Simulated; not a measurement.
Input and command of a plane-wave DFT calculation:

```yaml
crystal:
  lattice:
    - [4.5800378014, 0.0, 0.0]
    - [0.0, 4.5800378014, 0.0]
    - [0.0, 0.0, 4.5800378014]
  atoms:
    - { symbol: Co, position: [0.1363970907, 0.1363970907, 0.1363970907] }
    - { symbol: Co, position: [0.3636029093, 0.8636029093, 0.6363970907] }
    - { symbol: Co, position: [0.6363970907, 0.3636029093, 0.8636029093] }
    - { symbol: Co, position: [0.8636029093, 0.6363970907, 0.3636029093] }
    - { symbol: Ge, position: [0.8521915808, 0.8521915808, 0.8521915808] }
    - { symbol: Ge, position: [0.6604142162, 0.1604142162, 0.3395857838] }
    - { symbol: Ge, position: [0.3395857838, 0.6604142162, 0.1604142162] }
    - { symbol: Ge, position: [0.1604142162, 0.3395857838, 0.6604142162] }
basis:
  ecutwfc: 500
kpoints:
  mp_grid: { grid: [10, 10, 10] }
hamiltonian:
  xc: r2scan
scf:
  occupations: { method: gaussian, width: 0.15 }
output:
  forces: true
  stress: true
  eigenvalues: true
```

```bash
dft run input.yaml --threads 2 --pin off --max-ram 5120MiB --backend cpu --events-out ev --progress --plain --runs-dir out
```

Processor: Intel(R) Xeon(R) Platinum 8488C (Sapphire Rapids), 2 threads, on a host shared with other jobs.

Task: How long does it run, and how much memory does it take?

Result: About 120 s on 2 threads of Intel(R) Xeon(R) Platinum 8488C (Sapphire Rapids), with other jobs on the host, peak memory 1.3 GiB. It solves 75 bands at 172 k points (the mesh reduced by symmetry) with about 2469 plane waves, in 13 SCF iterations.
